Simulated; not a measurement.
MnSe (I4/mmm), the program, DFT, PBE, all-electron LAPW, scalar-relativistic.

Command: `dft run input.yaml --threads 2 --pin off --max-ram 4096MiB --backend cpu --events-out ev --progress --plain --runs-dir out`

```yaml
crystal:
  lattice:
    - [0.0, 2.6295232501, 2.9104]
    - [2.6295232501, 0.0, 2.9104]
    - [2.6295232501, 2.6295232501, 0.0]
  atoms:
    - { symbol: Mn, position: [0.0, 0.0, 0.0], spin: 4.2 }
    - { symbol: Se, position: [0.5, 0.5, 0.5] }
magnetization:
  spin_polarized: true
kpoints:
  mp_grid: { grid: [10, 10, 10] }
scf:
  occupations: { method: fermi_dirac, width: 0.05 }
  lower_state_search: "off"
hamiltonian:
  xc: pbe
  pseudopotentials: { kind: all_electron, lapw: { basis_error: 0.0005 } }
output:
  forces: true
  stress: true
  eigenvalues: true
  eigenstates:
    nscf_kmesh: { grid: [10, 10, 10] }
    top_band: c30
    magnetocrystalline_anisotropy: {}
```

Problem. How does this run end?

Solution. The input was rejected before any iteration. The one-run force-theorem output is served on PAW, not on LAPW.
```
Error: hamiltonian.pseudopotentials.kind: all_electron, on LAPW, beside a feature not built for it (output.eigenstates.paw_projections: true / output.eigenstates.exchange_field: true / output.eigenstates.exchange_couplings / output.eigenstates.magnetocrystalline_anisotropy; output.eigenstates.magnetocrystalline_anisotropy) — this kind: all_electron run is on LAPW (the input types lapw, or this build lists no dataset of some species for it), which doesn't serve the settings named, or a reason given rules them out; change or remove each, or, where each species has a listed dataset, leave lapw and dirac_shells out and run without spin–orbit coupling, or set another kind (and leave the keys of all_electron out)
```

The run behind this (2 atoms in its input) lasted 0.11 s of wall time on 2 threads of Arm Neoverse V2, with a peak memory of 0.061 GiB. The host was shared, and the program was a development build.
